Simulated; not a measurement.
**Relaxed lattice of HgTe against the functional**

Method: plane-wave DFT with PAW (420 eV, 500 eV for r²SCAN). Each run relaxes cell and atoms to zero pressure from this start:

```
Hg Te
1.0
     4.65544    0.00000    0.00000
    -2.32772    4.03173    0.00000
     0.00000    0.00000   10.42319
Hg Te
3 3
Direct
  0.31614 0.31614 0.00000
  0.00000 0.68386 0.66667
  0.68386 0.00000 0.33333
  0.48557 0.48557 0.50000
  0.00000 0.51443 0.16667
  0.51443 0.00000 0.83333
```

```json
{
  "Γ-centred k-mesh": "6×6×4",
  "occupation rule": "Gaussian smearing, 0.02 eV",
  "spin treatment": "unpolarised"
}
```

Lengths are those of the conventional cell, space group P3_121.

| functional | a (Å) | c (Å) | volume (Å³/atom) | gap on mesh (eV) |
| --- | --- | --- | --- | --- |
| LDA | 4.436 | 10.068 | 28.60 | 0.34 |
| PBEsol | 4.513 | 10.157 | 29.85 | 0.35 |
| r2SCAN | 4.676 | 10.384 | 32.77 | 0.96 |

What does PBE give?

It gives:

```json
{"functional": "PBE", "a (Å)": "4.726", "c (Å)": "10.416", "volume (Å³/atom)": "33.57", "gap on mesh (eV)": "0.60"}
```

This form isn't the usual stable structure of the compound.

Cost: 4 runs of about 14 core-minutes in all, on Oxide Virtual Turin-like Processor (Zen 5) (shared hosts).